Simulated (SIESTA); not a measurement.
In2Se3:

```xyz
5
Lattice="3.9754 0.0000 0.0000 1.9861 3.4440 0.0000 0.0164 0.0283 9.8641" Properties=species:S:1:pos:R:3 pbc="T T T"
In    3.9765    2.2985    1.8705
In    2.0014    1.1738    7.9936
Se    3.9893    2.3226    6.6715
Se    1.9886    1.1498    3.1926
Se    0.0000    0.0000    0.0000
```

The cell comes from a database or a generator and needn't be the stable form of this composition.

Base run:

```yaml
Program: SIESTA 5.4.2
Functional: PBEsol
Potentials_or_basis: PseudoDojo 0.4 standard (PBEsol files)
Basis: DZP (energy shift 0.003 Ry; two zetas on semicore shells)
Grid_cutoff: 500 Ry
Energy_shift: 0.003 Ry
k_mesh: 8 × 8 × 3
Occupations: fermi-dirac, width 0.05 eV
Spin: no spin polarisation
```

Its results: band gap on the k mesh 0.20 eV, indirect (least direct gap 0.61 eV); pressure -0.1 GPa; largest force 0.212 eV/Å.

Task: The run is repeated on the same cell with these changes: functional from PBEsol to LDA; potentials or basis from PseudoDojo 0.4 standard (PBEsol files) to PseudoDojo 0.4 standard (LDA files). What comes out?

Result: Band gap on the k mesh 0.12 eV, indirect (least direct gap 0.52 eV); pressure -1.9 GPa; largest force 0.106 eV/Å.

Caveats: spin-orbit coupling is left out, which moves the levels of the heavy elements; the basis of atomic orbitals isn't converged, which shifts pressures, moduli and gaps.

A k mesh can miss the band edges.

Wall times with 5 atoms in the input: LDA band structure, 74 s; PBEsol band structure, 80 s. They ran on one thread of Arm Neoverse V2. Launch command: `siesta In2Se3.fdf > In2Se3.out 2>&1`. The times give a sense of scale, and aren't a controlled comparison. The hosts were shared with other jobs.
